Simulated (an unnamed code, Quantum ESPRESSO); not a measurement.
Given: the input of a run of Quantum ESPRESSO 7.5 on NaNiO2. 

The input pw.in:

```
&CONTROL
  calculation = 'scf'
  prefix = 'pwscf'
  outdir = './tmp'
  pseudo_dir = './pseudo'
  tprnfor = .true.
  tstress = .true.
  disk_io = 'low'
/
&SYSTEM
  ibrav = 0
  celldm(1) = 8
  nat = 4
  ntyp = 3
  ecutwfc = 45
  ecutrho = 360
  nbnd = 31
  occupations = 'smearing'
  smearing = 'fd'
  degauss = 0.00367493
  nspin = 2
  starting_magnetization(1) = 0.0556
  starting_magnetization(2) = 0
  starting_magnetization(3) = 0
/
&ELECTRONS
  conv_thr = 8d-10
  electron_maxstep = 120
  mixing_beta = 0.3
/
ATOMIC_SPECIES
Ni    58.6934 ni_pbesol_v1.4.uspp.F.UPF
Na    22.9898 na_pbesol_v1.5.uspp.F.UPF
O     15.9990 o_pbesol_v1.2.uspp.F.UPF
CELL_PARAMETERS alat
  0.6295150152660  -0.3377885447769   0.0000000000000
  0.6295150152660   0.3377885447769   0.0000000000000
 -0.4624299811257   0.0000000000000   1.2368251669807
ATOMIC_POSITIONS crystal
Ni     0.0000000000    0.0000000000    0.0000000000
Na     0.5000000000    0.5000000000    0.5000000000
O      0.7220000000    0.7220000000    0.2050000000
O      0.2780000000    0.2780000000    0.7950000000
K_POINTS automatic
11 11 5 0 0 0
```

Contents of pp_density.in:

```
&INPUTPP
  prefix = 'pwscf'
  outdir = './tmp'
  filplot = 'density.dat'
  plot_num = 0
/
&PLOT
  nfile = 1
  filepp(1) = 'density.dat'
  iflag = 3
  output_format = 6
  fileout = 'density.cube'
/
```

pp_potential.in

```
&INPUTPP
  prefix = 'pwscf'
  outdir = './tmp'
  filplot = 'potential.dat'
  plot_num = 11
/
&PLOT
  nfile = 1
  filepp(1) = 'potential.dat'
  iflag = 3
  output_format = 6
  fileout = 'potential.cube'
/
```

The input pp_spin.in:

```
&INPUTPP
  prefix = 'pwscf'
  outdir = './tmp'
  filplot = 'spin.dat'
  plot_num = 6
/
&PLOT
  nfile = 1
  filepp(1) = 'spin.dat'
  iflag = 3
  output_format = 6
  fileout = 'spin.cube'
/
```

Potentials or basis: GBRV 1.5 PBEsol.

Launch:

```console
$ OMP_NUM_THREADS=1 mpirun -n 2 pw.x -nk 2 -in pw.in > pw.out
$ OMP_NUM_THREADS=1 mpirun -n 1 pp.x -in pp_density.in > pp_density.out
$ OMP_NUM_THREADS=1 mpirun -n 1 pp.x -in pp_potential.in > pp_potential.out
$ OMP_NUM_THREADS=1 mpirun -n 1 pp.x -in pp_spin.in > pp_spin.out
```

**Question.** What does the same run look like in the unnamed code? Potentials or basis there: all-electron LAPW, scalar-relativistic.

**Answer.** As run (cutoffs and basis follow the program's own potentials, and thresholds, step limits or extra output files can differ):

input.yaml

```yaml
crystal:
  lattice:
    - [2.665, -1.43, 0.0]
    - [2.665, 1.43, 0.0]
    - [-1.9576592612, 0.0, 5.2359975379]
  atoms:
    - { symbol: Ni, position: [0.0, 0.0, 0.0], spin: 1.0 }
    - { symbol: Na, position: [0.5, 0.5, 0.5] }
    - { symbol: O, position: [0.722, 0.722, 0.205] }
    - { symbol: O, position: [0.278, 0.278, 0.795] }
kpoints:
  mp_grid: { grid: [11, 11, 5] }
scf:
  occupations: { method: fermi_dirac, width: 0.05 }
hamiltonian:
  xc: pbesol
  pseudopotentials: { kind: all_electron, lapw: { basis_error: 0.001 } }
magnetization:
  spin_polarized: true
output:
  forces: true
  stress: true
  eigenvalues: true
  populations: true
```

Potentials or basis: all-electron LAPW, scalar-relativistic.

Launch:

```console
$ dft run input.yaml --threads 4 --pin off --max-ram 12288MiB --backend cpu --events-out ev --progress --plain --runs-dir out
```

Both were run:

|  | Quantum ESPRESSO | unnamed code |
| --- | --- | --- |
| Pressure | -6.1 GPa | -6.8 GPa |
| Largest force | 1.259 eV/Å | 1.238 eV/Å |
| Net moment | 1.00 μB per cell | 1.00 μB per cell |
| Absolute moment | 1.03 μB per cell | 1.03 μB per cell |

Where the unnamed code's input types no cutoff or centring, it takes its own default and a Γ-centred mesh.

The magnetic state is the one that the start led to; the real crystal's order can differ.

Pressure is positive in compression.

Wall times with 4 atoms in the input: PBEsol single point in the unnamed code, 83 s on 4 threads of Intel Xeon Platinum 8259CL (Skylake/Cascade Lake). The hosts were shared with other jobs. The unnamed code was a development build.
